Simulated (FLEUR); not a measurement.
FeNi (Tetrataenite): equation of state with PBE

Crystal: FeNi (Tetrataenite).

```xyz
2
Lattice="2.5330 0.0000 0.0000 0.0000 2.5330 0.0000 0.0000 0.0000 3.5820" Properties=species:S:1:pos:R:3 pbc="T T T"
Ni    1.2665    1.2665    1.7910
Fe    0.0000    0.0000    0.0000
```

```
Program                  : FLEUR MaX-R8.1 (later development tree)
Task                     : equation of state
Functional               : PBE
Potentials or basis      : all-electron
Basis                    : FLAPW
Kmax                     : 4.56 1/bohr
k mesh                   : 10 × 10 × 8
Occupations              : fermi-dirac, width 0.05 eV
Spin                     : collinear spin, program default start
Gmax                     : 14.1 1/bohr
Muffin-tin radii         : Ni 2.15, Fe 2.15 bohr
lmax                     : Ni 9, Fe 9
Local orbitals a species : Ni 5, Fe 5
```

```yaml
Equilibrium_volume: 11.33 Å³/atom
Bulk_modulus_at_fixed_shape_and_positions: 190 GPa
Pressure_derivative_of_the_bulk_modulus: 5.2
```

Energy against volume, from the lowest point:
```
volume (Å³/atom)  energy (meV/atom)
          10.802              15.88
          11.032               4.71
          11.261               0.00
          11.491               1.09
          11.721               7.20
          11.951              17.78
          12.181              32.28
```

Caveat: the cell was scaled at fixed shape and fractional positions, which overstates the stiffness of a crystal with free parameters, most of all of layers and chains.
